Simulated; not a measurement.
## BaZrSi₃O₉: field gradients at two levels of theory

Cell: a computed structure from the Materials Project (it need not be an observed phase).

Space group P-6c2 (No. 188); a = 6.8701, c = 10.2055 Å, γ = 120.00°.

| site | Wyckoff | site symmetry | x | y | z |
| --- | --- | --- | --- | --- | --- |
| Ba | 2a | 3.2 | 0.0000 | 0.0000 | 0.0000 |
| Zr | 2e | 3.2 | 0.6667 | 0.3333 | 0.0000 |
| Si | 6k | m.. | 0.3914 | 0.4464 | 0.2500 |
| O11 | 12l | 1 | 0.9157 | 0.5910 | 0.1172 |
| O23 | 6k | m.. | 0.1389 | 0.4214 | 0.2500 |

One atom of each set is listed.

First run. Computed with an electronic-structure code: DFT, PBE, plane waves and PAW, scalar-relativistic, 420 eV cutoff, Γ-centred 4×4×3 k-points, Fermi–Dirac smearing 0.02 eV.

```json
{"site": "Ba", "V_zz (10²¹ V/m²)": "11.89", "η": "0.00"}
{"site": "Zr", "V_zz (10²¹ V/m²)": "-0.78", "η": "0.00"}
{"site": "Si", "V_zz (10²¹ V/m²)": "2.50", "η": "0.52"}
{"site": "O11", "V_zz (10²¹ V/m²)": "5.43", "η": "0.42"}
{"site": "O23", "V_zz (10²¹ V/m²)": "8.34", "η": "0.38"}
```

Second run. The same atoms and settings, except that the functional is r2SCAN and the cutoff is 500 eV.

Question: Given the first result, estimate the second.

Answer: 

| site | V_zz | η | change of V_zz |
| --- | --- | --- | --- |
| Ba | 12.63 | 0.00 | +0.74 |
| Zr | -0.58 | 0.00 | +0.20 |
| Si | 2.48 | 0.54 | -0.02 |
| O11 | 5.37 | 0.40 | -0.06 |
| O23 | 8.22 | 0.39 | -0.12 |

The largest change of V_zz is on Ba, from 11.89 to 12.63. In per cent, |V_zz| changes by +6 on Ba, -25 on Zr, -1 on Si, -1 on O (all sites that start above 0.5).

Without spin–orbit coupling (the program notes it for Ba and Zr) the gradients can shift by some per cent, and by up to a factor of two, as the program warns.
For the second run: At this cell the r2SCAN pressure is -5 GPa, so with r2SCAN the cell would shrink if it were relaxed. The entry's cell may itself be off. The largest force is 0.3 eV/Å, so the atoms aren't at the calculated equilibrium and relaxing them would move these values.

Of two timed runs behind this (inputs of 28 atoms), the shorter took 70 s of wall time and the longer 2.2 min, on one thread of Arm Neoverse V1. Launch command: `dft run input.yaml --threads 1 --pin off --max-ram 2560MiB --backend cpu --events-out ev --progress --plain --runs-dir out`. The hosts were shared with other jobs. The program was a development build.
